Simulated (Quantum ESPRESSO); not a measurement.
# CeIn3 (Pm-3m) in Quantum ESPRESSO: reference runs, part 2 of 2

Quantum ESPRESSO 7.5.

## (6) Single point, PBEsol, collinear spin, ferromagnetic start, 25.80 Å³/atom

The input, pw.in:

```
&CONTROL
  calculation = 'scf'
  prefix = 'pwscf'
  outdir = './tmp'
  pseudo_dir = './pseudo'
  tprnfor = .true.
  tstress = .true.
  disk_io = 'nowf'
/
&SYSTEM
  ibrav = 0
  nat = 4
  ntyp = 2
  ecutwfc = 55
  ecutrho = 440
  nbnd = 38
  input_dft = 'pbesol'
  occupations = 'smearing'
  smearing = 'fd'
  degauss = 0.00367493
  nspin = 2
  starting_magnetization(1) = 0.0833
  starting_magnetization(2) = 0
/
&ELECTRONS
  conv_thr = 8d-10
  electron_maxstep = 120
  mixing_beta = 0.3
/
ATOMIC_SPECIES
Ce   140.1160 Ce.paw.z_12.atompaw.wentzcovitch.v1.2.upf
In   114.8180 In.pbe-dn-rrkjus_psl.0.2.2.UPF
CELL_PARAMETERS angstrom
   4.6907400000    0.0000000000    0.0000000000
   0.0000000000    4.6907400000    0.0000000000
   0.0000000000    0.0000000000    4.6907400000
ATOMIC_POSITIONS crystal
Ce     0.0000000000    0.0000000000    0.0000000000
In     0.5000000000    0.5000000000    0.0000000000
In     0.5000000000    0.0000000000    0.5000000000
In     0.0000000000    0.5000000000    0.5000000000
K_POINTS automatic
6 6 6 0 0 0
```

Potentials or basis: SSSP 1.3 efficiency PBE.

Run with:

```sh
> OMP_NUM_THREADS=1 mpirun -n 2 pw.x -nk 2 -in pw.in > pw.out
```

Wall time 4.1 min (2 MPI ranks of Arm Neoverse V1, shared host); peak memory 1.3 GiB.

Results (log left out):

```yaml
Free_energy: -12365.4085 eV
Pressure: -2.5 GPa
Band_gap_on_the_k_mesh: none (metal or under the smearing width)
Net_moment: 0.76 μB per cell
Absolute_moment: 0.77 μB per cell
Site_moments: Ce +0.69; In +0.01 μB
Valence_electrons_inside_the_program's_atomic_spheres: Ce 9.81; In 11.92
```

Caveat: the potentials were made for another functional, which shifts forces and pressure; the magnetic or orbital state may not be the lowest; spin-orbit coupling is left out, which moves the levels of the heavy elements; without U or exact exchange the f levels are misplaced, which can close gaps and shift moments and volumes.

## (7) Single point, PBEsol, collinear spin, ferromagnetic start, 26.32 Å³/atom

Changes to pw.in since step 6:

```diff
@@ -33,5 +33,5 @@
 CELL_PARAMETERS angstrom
-   4.6907400000    0.0000000000    0.0000000000
-   0.0000000000    4.6907400000    0.0000000000
-   0.0000000000    0.0000000000    4.6907400000
+   4.7218054086    0.0000000000    0.0000000000
+   0.0000000000    4.7218054086    0.0000000000
+   0.0000000000    0.0000000000    4.7218054086
 ATOMIC_POSITIONS crystal
```

Run with:

```sh
> OMP_NUM_THREADS=1 mpirun -n 2 pw.x -nk 2 -in pw.in > pw.out
```

It took 4.4 min on 2 MPI ranks of Arm Neoverse V1, shared host; peak memory 1.3 GiB.

The run converged. Its results:

- Free energy: -12365.3711 eV
- Pressure: -3.4 GPa
- Band gap on the k mesh: none (metal or under the smearing width)
- Net moment: 0.79 μB per cell
- Absolute moment: 0.80 μB per cell
- Site moments: Ce +0.71; In +0.01 μB
- Valence electrons inside the program's atomic spheres: Ce 9.82; In 11.93

Caveat: the potentials were made for another functional, which shifts forces and pressure; the magnetic or orbital state may not be the lowest; spin-orbit coupling is left out, which moves the levels of the heavy elements; without U or exact exchange the f levels are misplaced, which can close gaps and shift moments and volumes.

## (8) Single point, PBEsol, collinear spin, ferromagnetic start, 26.83 Å³/atom

Changes to pw.in since step 7:

```diff
@@ -33,5 +33,5 @@
 CELL_PARAMETERS angstrom
-   4.7218054086    0.0000000000    0.0000000000
-   0.0000000000    4.7218054086    0.0000000000
-   0.0000000000    0.0000000000    4.7218054086
+   4.7524673419    0.0000000000    0.0000000000
+   0.0000000000    4.7524673419    0.0000000000
+   0.0000000000    0.0000000000    4.7524673419
 ATOMIC_POSITIONS crystal
```

Run with:

```sh
> OMP_NUM_THREADS=1 mpirun -n 2 pw.x -nk 2 -in pw.in > pw.out
```

Run time: 4.4 min. Hardware: 2 MPI ranks of Arm Neoverse V1, shared host; peak memory 1.3 GiB.

Results (log left out):

| Property | Result |
| --- | --- |
| Free energy | -12365.3220 eV |
| Pressure | -4.3 GPa |
| Band gap on the k mesh | none (metal or under the smearing width) |
| Net moment | 0.81 μB per cell |
| Absolute moment | 0.83 μB per cell |
| Site moments | Ce +0.74; In +0.01 μB |
| Valence electrons inside the program's atomic spheres | Ce 9.84; In 11.95 |

Caveat: the potentials were made for another functional, which shifts forces and pressure; the magnetic or orbital state may not be the lowest; spin-orbit coupling is left out, which moves the levels of the heavy elements; without U or exact exchange the f levels are misplaced, which can close gaps and shift moments and volumes.

## (9) Single point, PBEsol, collinear spin, ferromagnetic start, 27.35 Å³/atom

Changes to pw.in since step 8:

```diff
@@ -33,5 +33,5 @@
 CELL_PARAMETERS angstrom
-   4.7524673419    0.0000000000    0.0000000000
-   0.0000000000    4.7524673419    0.0000000000
-   0.0000000000    0.0000000000    4.7524673419
+   4.7827386506    0.0000000000    0.0000000000
+   0.0000000000    4.7827386506    0.0000000000
+   0.0000000000    0.0000000000    4.7827386506
 ATOMIC_POSITIONS crystal
```

Potentials or basis: SSSP 1.3 efficiency PBE.

Run with:

```sh
> OMP_NUM_THREADS=1 mpirun -n 2 pw.x -nk 2 -in pw.in > pw.out
```

pw.out:

```text
This program is part of the open-source Quantum ESPRESSO suite
     for quantum simulation of materials; please cite
         "P. Giannozzi et al., J. Phys.:Condens. Matter 21 395502 (2009);
         "P. Giannozzi et al., J. Phys.:Condens. Matter 29 465901 (2017);
         "P. Giannozzi et al., J. Chem. Phys. 152 154105 (2020);
     in publications or presentations arising from this work. More details at

     file Ce.paw.z_12.atompaw.wentzcovitch.v1.2.upf: wavefunction(s)  6S 0P 5D 0D 4F 0F renormalized
     file In.pbe-dn-rrkjus_psl.0.2.2.UPF: wavefunction(s)  5S renormalized

     IMPORTANT: XC functional enforced from input :
     Exchange-correlation= PBESOL
                           (   1   4  10   8   0   0   0)
     Any further DFT definition will be discarded
     Please, verify this is what you really want

     Message from routine setup:
     using ibrav=0 with symmetry is DISCOURAGED, use correct ibrav instead

[... 745 lines left out ...]

     the Fermi energy is    10.6737 ev

!    total energy              =    -908.83003744 Ry
     estimated scf accuracy    <          1.8E-11 Ry
     smearing contrib. (-TS)   =      -0.00517972 Ry
     internal energy E=F+TS    =    -908.82485772 Ry

     The total energy is F=E-TS. E is the sum of the following terms:
     one-electron contribution =    -137.35114983 Ry
     hartree contribution      =     112.16223054 Ry
     xc contribution           =    -155.25979312 Ry
     ewald contribution        =    -330.04821914 Ry
     one-center paw contrib.   =    -398.32792617 Ry

     total magnetization       =     0.84 Bohr mag/cell
     absolute magnetization    =     0.86 Bohr mag/cell

     convergence has been achieved in  25 iterations

     negative rho (up, down):  0.000E+00 3.935E-04

     Forces acting on atoms (cartesian axes, Ry/au):

     atom    1 type  1   force =     0.00000000    0.00000000    0.00000000
     atom    2 type  2   force =     0.00000000    0.00000000    0.00000000
     atom    3 type  2   force =     0.00000000    0.00000000    0.00000000
     atom    4 type  2   force =     0.00000000    0.00000000    0.00000000

     Total force =     0.000000     Total SCF correction =     0.000000

     Computing stress (Cartesian axis) and pressure

     negative rho (up, down):  0.000E+00 3.935E-04
          total   stress  (Ry/bohr**3)                   (kbar)     P=      -50.23
  -0.00034149   0.00000000   0.00000000          -50.23        0.00        0.00
   0.00000000  -0.00034149   0.00000000            0.00      -50.23        0.00
   0.00000000   0.00000000  -0.00034149            0.00        0.00      -50.23

=------------------------------------------------------------------------------=
   JOB DONE.
=------------------------------------------------------------------------------=
```

Wall time 4.6 min (2 MPI ranks of Arm Neoverse V1, shared host); peak memory 1.4 GiB.

Results:

- Free energy: -12365.2626 eV
- Pressure: -5.0 GPa
- Band gap on the k mesh: none (metal or under the smearing width)
- Net moment: 0.84 μB per cell
- Absolute moment: 0.86 μB per cell
- Site moments: Ce +0.77; In +0.01 μB
- Valence electrons inside the program's atomic spheres: Ce 9.86; In 11.97

Caveat: the potentials were made for another functional, which shifts forces and pressure; the magnetic or orbital state may not be the lowest; spin-orbit coupling is left out, which moves the levels of the heavy elements; without U or exact exchange the f levels are misplaced, which can close gaps and shift moments and volumes.

## (10) Equation of state, PBEsol, collinear spin, ferromagnetic start

Potentials or basis: SSSP 1.3 efficiency PBE.

This step only gathers the single runs of the series.

What came out:

- Equilibrium volume: 24.74 Å³/atom
- Bulk modulus: 64 GPa
- Pressure derivative of the bulk modulus: 5.1

Energy against volume, from the lowest point:
| volume (Å³/atom) | energy (meV/atom) |
| --- | --- |
| 24.254 | 1.98 |
| 24.771 | 0.00 |
| 25.287 | 2.31 |
| 25.803 | 8.37 |
| 26.319 | 17.73 |
| 26.835 | 30.02 |
| 27.351 | 44.86 |

Caveat: the potentials were made for another functional, which shifts forces and pressure; the magnetic or orbital state may not be the lowest; spin-orbit coupling is left out, which moves the levels of the heavy elements; without U or exact exchange the f levels are misplaced, which can close gaps and shift moments and volumes.
